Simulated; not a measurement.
**ZrGa$_{3}$: strain energy, fitted**

ZrGa$_{3}$, I4/mmm, a = 3.862 Å, c = 9.038 Å. The structure is a COD entry; whether it is the stable form wasn't checked. The program: PBEsol, PAW, 420 eV, Γ-centred 10×10×4 mesh on 8 atoms, Gaussian smearing 0.10 eV; no spin polarisation. Series: shear of c along a, cell held, atoms relaxed; x is the strain in per cent (engineering shear). y is the free energy over the unstrained cell, V0 = 16.848 Å³/atom. Symmetry makes y even in x.

| x (%) | y (meV/atom) |
| --- | --- |
| 0.0 | 0.00 |
| 1.0 | ? |
| 2.0 | 1.74 |
| 3.0 | 3.92 |
| 4.0 | 6.96 |
| 6.0 | 15.63 |

Task: Fit y = c2 x² + c4 x⁴ to the other rows, turn c2 into a modulus, and predict the missing energy.

Result: Least squares on the rows shown. y = 0.43573 x² − 4.3498×10⁻⁵ x⁴. In eV per unit strain² c2 is 4.357; this is the shear stiffness (E = ½ C V0 γ²): 2 × 4.357 × 160.2 / (16.848) = 83 GPa. At x = 1.0 the fit asked for gives 0.44 meV/atom. The run gave 0.44 meV/atom, the same to the digits shown.

Wall time of the runs with 8 atoms in the input, where recorded: PBEsol single point, 26 s; PBEsol relaxation (5 runs), 91 s to 1.9 min each. They ran on one thread of Arm Neoverse V2. Each time covers all that its run computed. The hosts were shared with other jobs. The program was a development build.
